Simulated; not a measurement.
The system is BiClO.

```
Bi Cl O
1.0
     3.88551    0.00000    0.00000
     0.00000    3.88551    0.00000
     0.00000    0.00000    7.34890
Bi Cl O
2 2 2
Direct
  0.00000 0.50000 0.67096
  0.50000 0.00000 0.32904
  0.50000 0.00000 0.85280
  0.00000 0.50000 0.14720
  0.50000 0.50000 0.50000
  0.00000 0.00000 0.50000
```

- Program: an electronic-structure code
- Task: relaxation of cell and atoms
- Functional: PBEsol
- Dispersion: D3(BJ)
- Potentials or basis: built-in PAW
- Cutoff: 420 eV (not typed: the program's choice for these potentials)
- k mesh: 7 × 7 × 4
- Occupations: fermi-dirac, width 0.05 eV
- Spin: no spin polarisation

At the start: volume 18.49 Å³/atom.

Question: Where does the relaxation end?

Answer: It ends after 8 steps and the volume is 17.68 Å³/atom (-4.4 %); space group P4/nmm (No. 129, to 0.05 Å).

Step by step:
| step | energy change (eV) | largest force (eV/Å) | volume (Å³) |
| --- | --- | --- | --- |
| 1 | 0.0000 | 0.1075 | 110.95 |
| 2 | -0.0254 | 0.2919 | 104.95 |
| 3 | -0.0441 | 0.0887 | 106.73 |
| 4 | -0.0462 | 0.0171 | 106.66 |
| 5 | -0.0475 | 0.0067 | 106.26 |
| 6 | -0.0414 | 0.0065 | 106.26 |
| 7 | -0.0417 | 0.0039 | 106.11 |
| 8 | -0.0415 | 0.0038 | 106.11 |

Final structure:
```xyz
6
Lattice="3.8600 0.0000 0.0000 0.0000 3.8600 0.0000 0.0000 0.0000 7.1213" Properties=species:S:1:pos:R:3 pbc="T T T"
Bi    0.0000    1.9300    4.8202
Bi    1.9300    0.0000    2.3012
Cl    1.9300    0.0000    6.1079
Cl    0.0000    1.9300    1.0135
O     1.9300    1.9300    3.5607
O     0.0000    0.0000    3.5607
```

The cell as given is a measured one (18.49 Å³/atom); PBEsol+D3(BJ) puts the equilibrium volume -4.4 % from it, thermal expansion not counted.

Caveat: the plane-wave basis is chosen anew once the cell has moved, so the energies of steps on either side of that aren't comparable; the PAW data sets come from PBE, with cores solved anew for the run's functional, which leaves a small shift of forces and pressure.

Timing: the PBEsol+D3(BJ) cell relaxation behind this (6 atoms in its input) needed 9.3 s (wall time) on 2 threads of AMD EPYC 9R45 (Zen 5), with a peak memory of 0.51 GiB. The command was `dft run input.yaml --threads 2 --pin off --max-ram 5632MiB --backend cpu --events-out ev --progress --plain --runs-dir out`. The host was shared with other jobs. The program was a development build.
